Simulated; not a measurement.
Crystal: HfTe2.

```
CELL_PARAMETERS angstrom
3.99240 0.00000 0.00000
-1.99620 3.45752 0.00000
0.00000 0.00000 7.03236
ATOMIC_POSITIONS crystal
Hf 0.00000 0.00000 0.00000
Te 0.66667 0.33333 0.75270
Te 0.33333 0.66667 0.24730
```

The cell is a database's computed one.

| Item | Value |
| --- | --- |
| Program | unnamed code |
| Task | relaxation of cell and atoms |
| Functional | PBE |
| Potentials or basis | built-in PAW |
| Cutoff | 420 eV (not typed: the program's choice for these potentials) |
| k mesh | 8 × 8 × 4 |
| Occupations | fermi-dirac, width 0.05 eV |
| Spin | no spin polarisation |

At the start: volume 32.36 Å³/atom.

Task: How do energy, volume and symmetry change on relaxing?

Result: It ends after 6 steps and the volume is 32.93 Å³/atom (+1.8 %); space group P-3m1 (No. 164, to 0.05 Å).

Step by step:
```tsv
step	energy change (eV)	largest force (eV/Å)	volume (Å³)
1	0.0000	0.2224	97.07
2	-0.0073	0.0065	97.13
3	-0.0076	0.0072	97.27
4	-0.0080	0.0025	98.19
5	-0.0081	0.0001	98.80
6	-0.0084	0.0001	98.80
```

Final structure:
```yaml
crystal:
  lattice:
    - [3.97459, 0.00000, 0.00000]
    - [-1.98730, 3.44210, 0.00000]
    - [0.00000, 0.00000, 7.22173]
  atoms:
    - { symbol: Hf, position: [0.00000, 0.00000, 0.00000] }
    - { symbol: Te, position: [0.66667, 0.33333, 0.75451] }
    - { symbol: Te, position: [0.33333, 0.66667, 0.24549] }
```

Caveat: the plane-wave basis is chosen anew once the cell has moved, so the energies of steps on either side of that aren't comparable; this functional lacks dispersion, which binds the layers, so the pressure and a relaxed spacing across them are unreliable.

Timing: the PBE cell relaxation behind this (3 atoms in its input) took 76 s (wall time) on 2 threads of Intel Xeon at 2.5 GHz (Skylake/Cascade Lake), with a peak memory of 0.49 GiB. The command was `dft run input.yaml --threads 2 --pin off --max-ram 5632MiB --backend cpu --events-out ev --progress --plain --runs-dir out`. The host was shared, and the program was a development build.
